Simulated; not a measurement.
# AlGaN2: from supercell energies to defect levels (H interstitial)

Method: DFT PBE, scalar-relativistic, plane waves, PAW. Run with 420 eV cutoff, 2×2×2 k-mesh, shifted by half a step, Gaussian smearing of 0.01 eV, collinear spin in charge 0 alone.

Host crystal, relaxed:

```
Al Ga N
1.0
     3.17222    0.00000    0.00000
    -1.58611    2.74722    0.00000
     0.00000    0.00000    5.14278
Al Ga N
1 1 2
Cartesian
  0.0000 0.0000 5.1392
  1.5861 0.9157 2.5574
  1.5861 0.9157 0.5743
  0.0000 0.0000 3.2305
```

The H interstitial was set at (0.250, 0.625, 0.833) of the host cell, in a supercell of 36 sites (403 Å³), relaxed at fixed cell in each charge q. In charge +1 some atom moved by up to 0.9 Å, so the relaxed defect can differ in kind from the start: near the site, 2 Al at 1.93 Å, 2 N at 2.02 Å, 1 N at 2.15 Å, 1 Al at 2.23 Å became 2 N at 1.41 Å, 1 Ga at 1.78 Å (charge +1). The host's Kohn–Sham gap is 2.69 eV and its static dielectric constant 9.7 (mean). For each charge: the supercell's free energy over the neutral one with q electrons exchanged at the valence band top, F(q) − F(0) + qE_v; the image-charge term; and the term that aligns the potential far from the defect with the host's.

```csv
q,F(q) − F(0) + qE_v (eV),image charge (eV),alignment (eV)
+1,-2.226,0.286,0.038
0,0.000,0.000,0.000
-1,1.045,0.286,-0.092
```

Problem. Add the terms and find the levels between neighbouring charges, ε(q/q′) = [A(q′) − A(q)]/(q − q′), with and without the two corrections.

Solution. A(q): -1.902 eV for +1, 0.000 eV for 0, 1.239 eV for -1.
```json
{"level": "(+1/0)", "corrected (eV over E_v)": "1.90", "uncorrected (eV)": "2.23"}
{"level": "(0/-1)", "corrected (eV over E_v)": "1.24", "uncorrected (eV)": "1.04"}
```

As a check, a point charge in a simple cubic cell of this volume has q²αe²/(2εL) = 0.285 q² eV (e² = 14.40 eV Å, α = 2.837, L = 7.39 Å); the shape of the real cell and the anisotropy of ε can change it somewhat. The term grows as q², so it pushes donor levels down and acceptor levels up.

Problem. Which of these charges is lowest with the Fermi level at the valence band top, at mid-gap and at the conduction band bottom?

Solution. The line A(q) + qE_F that lies lowest gives the charge: +1 at E_F = 0.00 eV, +1 at E_F = 1.34 eV, -1 at E_F = 2.69 eV. The level (+1/0) lies above (0/-1), so charge 0 is never the lowest: a negative-U pattern, with a direct (+1/-1) level at 1.57 eV. Charges beyond those computed could lie lower near the band edges.

Problem. The neutral defect forms at 2.73 eV with atoms taken from and returned to the elements. What are the formation energies at those three Fermi levels, and what share of sites would hold the defect at 1200 K with E_F at mid-gap, if the host still stood at that temperature?

Solution. E_f = E_f(0) + A(q) + qE_F = 0.83, 2.17, 1.28 eV. In the dilute limit the share is exp(−E_f/k_BT) = exp(−2.172/0.1034) = 7.6×10⁻¹⁰, leaving out degeneracy and vibrational entropy. This is the H-rich limit; a poorer supply of H, or a competing compound of it, raises E_f. The small cell and the narrow Kohn–Sham gap leave errors of tenths of an eV or more, which change the share by orders of magnitude.

Interstitial hydrogen is amphoteric here: among the computed charges it is a donor when the Fermi level is low in the gap and an acceptor when it is high, so it counteracts the prevailing doping in either case. The inverted level order is already present without the corrections, which only narrow it. The usual reason is that a proton gains energy from nitrogen lone pairs and a hydride from the electropositive metals, while neutral hydrogen, with its unpaired electron, gains little from either. Relaxation and bonding can then outweigh the repulsion between the paired electrons.

The geometry of the positive charge fits this picture poorly. A proton in a nitride normally forms one short N–H bond, whereas here two nitrogen atoms sit at 1.41 Å, too far for ordinary bonds. The relaxation has probably stopped in a bridging local minimum or at a saddle point. A more stable N–H configuration would lower the energy of the positive charge, raising both (+1/0) and the direct (+1/-1) level and strengthening the negative-U behaviour.

Run times: 8 of the runs behind this needed 1.9 s to 2.4 min of wall time each (median 18 s), on 1 to 4 threads of Arm Neoverse V1 (where recorded). For example: PBE single point (36 atoms), 8.2 s on 4 threads; PBE relaxation (3 runs, 37 atoms), 61 s to 2.4 min each on 4 threads. Launch command of the longest: `dft run input.yaml --threads 4 --pin off --max-ram 6144MiB --backend cpu --events-out ev --progress --plain --runs-dir out`. This isn't a like-for-like benchmark. Some machines were shared, and the program was a development build.
